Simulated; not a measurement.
**Sr3SbN at several levels of theory**

One geometry, relaxed with PBE, and single points on it; plane waves with PAW potentials, scalar-relativistic unless the row names spin-orbit coupling. No spin polarisation. Meshes are on the primitive cell of 5 atoms. Gaps are the least over mesh and band path; pressure is positive in compression. Smearing is Gaussian, 0.01 eV.

```
CELL_PARAMETERS angstrom
5.20658 0.00000 0.00000
0.00000 5.20658 0.00000
0.00000 0.00000 5.20658
ATOMIC_POSITIONS crystal
Sr 0.00000 0.50000 0.50000
Sr 0.50000 0.50000 0.00000
Sr 0.50000 0.00000 0.50000
Sb 0.00000 0.00000 0.00000
N 0.50000 0.50000 0.50000
```

```json
{"level": "PBE", "cutoff (eV)": "420", "k mesh": "8×8×8", "gap (eV)": "0.29", "pressure (GPa)": "0.0", "rough cost with bands (core-min)": "0.9"}
{"level": "r2SCAN", "cutoff (eV)": "500", "k mesh": "8×8×8", "gap (eV)": "0.60", "pressure (GPa)": "-0.6", "rough cost with bands (core-min)": "1.5"}
{"level": "PBE with spin-orbit coupling", "cutoff (eV)": "420", "k mesh": "8×8×8", "gap (eV)": "0.24", "pressure (GPa)": "0.0", "rough cost with bands (core-min)": "2.3"}
{"level": "PBEsol", "cutoff (eV)": "420", "k mesh": "8×8×8", "gap (eV)": "0.27", "pressure (GPa)": "-2.0", "rough cost with bands (core-min)": "0.9"}
```

Spin-orbit coupling is left out except in a row that names it, which matters for the bands of heavy elements.

Hardware used for the timed runs behind this: one thread of Arm Neoverse V2. The hosts were shared, and the program was a development build.
